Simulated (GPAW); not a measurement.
Crystal: Nb3In.

```
In Nb
1.0
     5.30300    0.00000    0.00000
     0.00000    5.30300    0.00000
     0.00000    0.00000    5.30300
In Nb
2 6
Direct
  0.50000 0.50000 0.50000
  0.00000 0.00000 0.00000
  0.00000 0.50000 0.25000
  0.00000 0.50000 0.75000
  0.50000 0.25000 0.00000
  0.75000 0.00000 0.50000
  0.50000 0.75000 0.00000
  0.25000 0.00000 0.50000
```

```yaml
Program: GPAW 26.7.0
Task: relaxation of cell and atoms
Functional: PBEsol
Dispersion: D4
Potentials_or_basis: PAW data sets generated in the run's folder for this functional
Cutoff: 600 eV
Basis: pw
k_mesh: 4 × 4 × 4
Occupations: fermi-dirac, width 0.05 eV
Spin: no spin polarisation
```

At the start: pressure -6.5 GPa; volume 18.64 Å³/atom.

Question: Where does the relaxation end?

Answer: Over 4 steps the energy falls by 15.9 meV/atom and the volume is 17.89 Å³/atom (-4.0 %); space group Pm-3n (No. 223, to 0.05 Å).

The path:
```csv
step,energy change (eV),largest force (eV/Å),pressure (GPa),volume (Å³)
1,0.0000,0.0000,-6.45,149.13
2,-0.0233,0.0000,-5.87,148.53
3,-0.1265,0.0000,0.30,142.88
4,-0.1268,0.0000,-0.01,143.14
```

Final structure:
```xyz
8
Lattice="5.2310 0.0000 0.0000 0.0000 5.2310 0.0000 0.0000 0.0000 5.2310" Properties=species:S:1:pos:R:3 pbc="T T T"
In    2.6155    2.6155    2.6155
In    0.0000    0.0000    0.0000
Nb    0.0000    2.6155    1.3077
Nb    0.0000    2.6155    3.9232
Nb    2.6155    1.3077    0.0000
Nb    3.9232    0.0000    2.6155
Nb    2.6155    3.9232    0.0000
Nb    1.3077    0.0000    2.6155
```

Caveat: the real-space grid changes only in steps as the cell moves; pairwise dispersion overbinds metals, which lowers pressure and volume.

Time and hardware: the PBEsol+D4 cell relaxation behind this (8 atoms in its input) needed 5.6 min of wall time on one thread of Arm Neoverse V2. The host was shared, so the time is rough.
